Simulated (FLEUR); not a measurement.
A run of FLEUR MaX-R8.1 (later development tree) is set up as follows.

inp.xml

```xml
<?xml version="1.0" encoding="UTF-8" standalone="no"?>
<fleurInput fleurInputVersion="0.39">
   <comment>
      MnPt                                                                                                
   </comment>
   <calculationSetup>
      <cutoffs Kmax="4.88" Gmax="15.1" GmaxXC="15.1" numbands="0"/>
      <scfLoop itmax="60" minDistance="0.00001" maxIterBroyd="15" imix="Anderson" alpha="0.05" precondParam="0.0" spinf="2.0" sdNocoIR="T"/>
      <coreElectrons ctail="T" frcor="F" kcrel="0" coretail_lmax="0"/>
      <xcFunctional name="pbe" relativisticCorrections="F"/>
      <magnetism jspins="2"/>
      <soc l_soc="F" theta="0.0" phi="0.0" spav="F"/>
      <expertModes spex="0" secvar="F"/>
      <geometryOptimization l_f="T" forcealpha="1.0" forcemix="BFGS" epsdisp="0.0005" epsforce="0.0002"/>
      <ldaU l_linMix="F" mixParam="0.05" spinf="1.0"/>
   </calculationSetup>
   <cell>
      <bzIntegration valenceElectrons="33.0" mode="hist" fermiSmearingEnergy="0.00183747">
         <kPointListSelection listName="default-1"/>
         <!-- k-points included here -->
         <xi:include xmlns:xi="http://www.w3.org/2001/XInclude" href="kpts.xml"> </xi:include>
      </bzIntegration>
      <!-- symmetry operations included here -->
      <xi:include xmlns:xi="http://www.w3.org/2001/XInclude" href="sym.xml"> </xi:include>
      <bulkLattice scale="1.0">
         <bravaisMatrix>
            <row-1>    5.3479249326179996     0.0000000000000000     0.0000000000000000</row-1>
            <row-2>    0.0000000000000000     5.3479249326179996     0.0000000000000000</row-2>
            <row-3>    0.0000000000000000     0.0000000000000000     6.9163976160359999</row-3>
         </bravaisMatrix>
      </bulkLattice>
   </cell>
   <atomSpecies>
      <species name="Platinum (Pt)" element="Pt" atomicNumber="78">
         <mtSphere radius="2.4" gridPoints="819" logIncrement="0.016"/>
         <atomicCutoffs lmax="10" lnonsphr="10"/>
         <electronConfig flipSpins="F">
            <coreConfig>(1s1/2) (2s1/2) (2p1/2) (2p3/2) (3s1/2) (3p1/2) (3p3/2) (4s1/2) (3d3/2) (3d5/2) (4p1/2) (4p3/2) (4d3/2) (4d5/2) (4f5/2) (4f7/2)</coreConfig>
            <valenceConfig>(5s1/2) (5p1/2) (5p3/2) (6s1/2) (5d3/2) (5d5/2)</valenceConfig>
            <stateOccupation state="(6s1/2)" spinUp="0.500000" spinDown="0.500000"/>
            <stateOccupation state="(5d3/2)" spinUp="1.800000" spinDown="1.800000"/>
            <stateOccupation state="(5d5/2)" spinUp="2.700000" spinDown="2.700000"/>
         </electronConfig>
         <energyParameters s="6" p="6" d="5" f="5"/>
         <lo type="SCLO" l="0" n="5" eDeriv="0"/>
         <lo type="SCLO" l="1" n="5" eDeriv="0"/>
         <lo type="SCLO" l="1" n="5" eDeriv="1"/>
         <lo type="SCLO" l="2" n="5" eDeriv="2"/>
         <lo type="SCLO" l="3" n="5" eDeriv="2"/>
      </species>
      <species name="Manganese 5.500" element="Mn" atomicNumber="25">
         <mtSphere radius="2.01" gridPoints="685" logIncrement="0.018"/>
         <atomicCutoffs lmax="8" lnonsphr="8"/>
         <electronConfig flipSpins="F">
            <coreConfig>(1s1/2) (2s1/2) (2p1/2) (2p3/2)</coreConfig>
            <valenceConfig>(3s1/2) (3p1/2) (3p3/2) (4s1/2) (3d3/2) (3d5/2)</valenceConfig>
            <stateOccupation state="(3d3/2)" spinUp="2.0" spinDown="0.0"/>
            <stateOccupation state="(3d5/2)" spinUp="3.0" spinDown="0.0"/>
         </electronConfig>
         <energyParameters s="4" p="4" d="3" f="4"/>
         <lo type="SCLO" l="0" n="3" eDeriv="0"/>
         <lo type="SCLO" l="1" n="3" eDeriv="0"/>
         <lo type="SCLO" l="1" n="3" eDeriv="1"/>
         <lo type="SCLO" l="2" n="3" eDeriv="2"/>
         <lo type="SCLO" l="3" n="4" eDeriv="2"/>
      </species>
   </atomSpecies>
   <atomGroups>
      <atomGroup species="Platinum (Pt)">
         <relPos label="                   1">1.000/2.000 1.000/2.000 1.000/2.000</relPos>
         <force calculate="T" relaxXYZ="TTT"/>
      </atomGroup>
      <atomGroup species="Manganese 5.500">
         <relPos label="                   2">.0000000000 .0000000000 .0000000000</relPos>
         <force calculate="T" relaxXYZ="TTT"/>
      </atomGroup>
   </atomGroups>
   <output dos="F" band="F" slice="F">
      <checks vchk="F" cdinf="F"/>
      <bandDOS minEnergy="-.5*Htr" maxEnergy="0.5*Htr" sigma="0.015" storeEVData="T"/>
      <vacuumDOS vacdos="F" integ="F" star="F" nstars="0" locx1="0.0" locy1="0.0" locx2="0.0" locy2="0.0" nstm="0" tworkf="0.0"/>
      <unfoldingBand unfoldBand="F" supercellX="1" supercellY="1" supercellZ="1"/>
      <plotting iplot="0" polar="F">
         <plot TwoD="T" vec1="  1.0  0.0  0.0" vec2="  0.0  1.0  0.0" vec3="  0.0  0.0  1.0" zero="  0.0  0.0  0.0" file="plot"/>
      </plotting>
      <chargeDensitySlicing numkpt="0" minEigenval="0.0" maxEigenval="0.0" nnne="0" pallst="F"/>
      <specialOutput eonly="F"/>
      <moessbauerParams electricFieldGradient="T" isomerShift="T" coreHyperfine="T" valenceHyperfine="T"/>
      <magneticCircularDichroism mcd="F" energyLo="-10.0" energyUp="0.0"/>
   </output>
  <!-- We include the file relax.xml here to enable relaxations (see documentation) -->
  <xi:include xmlns:xi="http://www.w3.org/2001/XInclude" href="relax.xml"> <xi:fallback/> </xi:include>
</fleurInput>
```

Contents of crystal.txt:

```
MnPt
&input cartesian=F /
2.8300000000  0.0000000000  0.0000000000
0.0000000000  2.8300000000  0.0000000000
0.0000000000  0.0000000000  3.6600000000
1.8897261246
1.0 1.0 1.0

2
78 0.5000000000  0.5000000000  0.5000000000
25 0.0000000000  0.0000000000  0.0000000000 : 5.500

&kpt div1=9 div2=9 div3=7 gamma=T /
```

Potentials or basis: all-electron, FLAPW.

Run with:

```console
$ inpgen -f crystal.txt -profile fastHighL
$ # inp.xml edited to the form shown
$ fleur_MPI
```

**Question.** Estimate the band gap on the k mesh.

**Answer.** None (metal or under the smearing width).

**Question.** What does it give for the site moments?

**Answer.** Pt +0.36; Mn +3.56 μB.

Core levels (eV from the Fermi level):
```tsv
atom	levels
1 Pt	1s1/2 -78312.4, 2s1/2 -13744.2, 2p1/2 -13170.9, 2p3/2 -11441.6, 3s1/2 -3225.9, 3p1/2 -2969.0, 3p3/2 -2588.8, 4s1/2 -690.9, 3d3/2 -2162.0, 3d5/2 -2080.1, 4p1/2 -582.0, 4p3/2 -491.4, 4d3/2 -313.3, 4d5/2 -296.4, 4f5/2 -68.9, 4f7/2 -65.4
2 Mn	1s1/2 -6421.3, 2s1/2 -737.5, 2p1/2 -630.6, 2p3/2 -620.1
```

Spin-orbit coupling is left out, which matters for the levels of Pt.

Cost: the PBE single point behind this (2 atoms in its input) took 4.4 min on one thread of Intel Xeon 6975P-C (Granite Rapids). Launch command: `inpgen -f crystal.txt -profile fastHighL; fleur_MPI`. The host was shared with other jobs.
